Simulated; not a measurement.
# InRh: uniaxial strain along c

One table from this session's results is given with a row withheld; the runs are named, their logs left out.

Method: DFT r2SCAN, scalar-relativistic, plane waves, PAW.

2 further runs of the same task are left out: 2 set aside as unsound or not needed.

### Starting point

Symmetry: Pm-3m, No. 221, cubic system. Conventional cell: a = 3.204 Å, b = 3.204 Å, c = 3.204 Å, α = 90.00°, β = 90.00°, γ = 90.00°. In (site symmetry m-3m) has 8 Rh at 2.77 Å as nearest neighbours. Rh (site symmetry m-3m) is surrounded by 8 In at 2.77 Å.

Coordinates:

```cif
data_structure
_symmetry_space_group_name_H-M 'P 1'
_symmetry_Int_Tables_number 1
_cell_length_a 3.2043
_cell_length_b 3.2043
_cell_length_c 3.2043
_cell_angle_alpha 90.000
_cell_angle_beta 90.000
_cell_angle_gamma 90.000
_cell_volume 32.90
loop_
_atom_site_label
_atom_site_type_symbol
_atom_site_fract_x
_atom_site_fract_y
_atom_site_fract_z
_atom_site_occupancy
In1 In 0.50000 0.50000 0.50000 1
Rh1 Rh 0.00000 0.00000 0.00000 1
```

It is the result of an earlier relaxation at this level (volume 16.45 Å³/atom; gap on the mesh: none (metal)).

The unstrained cell comes from an earlier run at this level (2 atoms, E(σ→0) -12028.1257 eV, gap none (metal)).

The first run:

The input, input.yaml:

```yaml
crystal:
  lattice:
    - [3.2202714161, 0.0, 0.0]
    - [0.0, 3.2202714161, 0.0]
    - [0.0, 0.0, 3.140165162]
  atoms:
    - { symbol: In, position: [0.5, 0.5, 0.5] }
    - { symbol: Rh, position: [0.0, 0.0, 0.0] }
basis:
  ecutwfc: 500
kpoints:
  mp_grid: { grid: [14, 14, 14] }
hamiltonian:
  xc: r2scan
scf:
  occupations: { method: gaussian, width: 0.1 }
output:
  forces: true
  stress: true
  eigenvalues: true
relax:
  adjacent_minimum: "off"
  f_tol: 0.008
  max_steps: 40
  cell: { stress_tol: 0.05, fix: [c, angles] }
```

Among the steps run: The cell strained by -2.0 %; Strain +2.0 %; At -4.0 %; Strain +4.0 %; The cell strained by -6.0 %; Strain +6.0 %.

One table of the session follows, with a row left open; its other results are not shown here.

Lengths are those of the vectors of the cell that was run; stresses in GPa:

```
strain (%)  ΔE (meV/atom)  a (Å)  b (Å)  c (Å)
      -6.0           22.5  3.280  3.280  3.012
      -4.0            7.8  3.256  3.256  3.076
      -2.0              ?      ?      ?      ?
      +0.0            0.0  3.204  3.204  3.204
      +2.0           -1.4  3.170  3.170  3.268
      +4.0           -2.5  3.142  3.142  3.332
      +6.0           -1.1  3.117  3.117  3.397
```

Q: Estimate the row for strain (%) = -2.0 from the others.

Worked estimate for «ΔE (meV/atom)». A straight line through the neighbours (-4.0, 7.8) and (0.0, 0.0) gives 7.8 + (0.0 − 7.8) × (-2.0 + 4.0) / (0.0 + 4.0) = 3.9; a parabola fitted to 4 rows on both sides gives 1.7.

As computed: ΔE (meV/atom): 1.1; a (Å): 3.232; b (Å): 3.232; c (Å): 3.140. In «ΔE (meV/atom)» the line misses by +2.8 and the parabola by +0.6.

ΔE is over the unstrained cell. Stress in GPa, positive in compression, on the Cartesian axes of the input. 

Wall times with 2 atoms in the input: r2SCAN single point, 7.3 s; r2SCAN cell relaxation (7 runs), 62 to 86 s each. They ran on one thread of Intel Xeon at 2.5 GHz (Skylake/Cascade Lake), where recorded. Launch command of the longest: `dft run input.yaml --threads 1 --pin off --max-ram 2560MiB --backend cpu --events-out ev --progress --plain --runs-dir out`. The times give a sense of scale, and aren't a controlled comparison. Some hosts were shared, so the times are rough. The program was a development build.
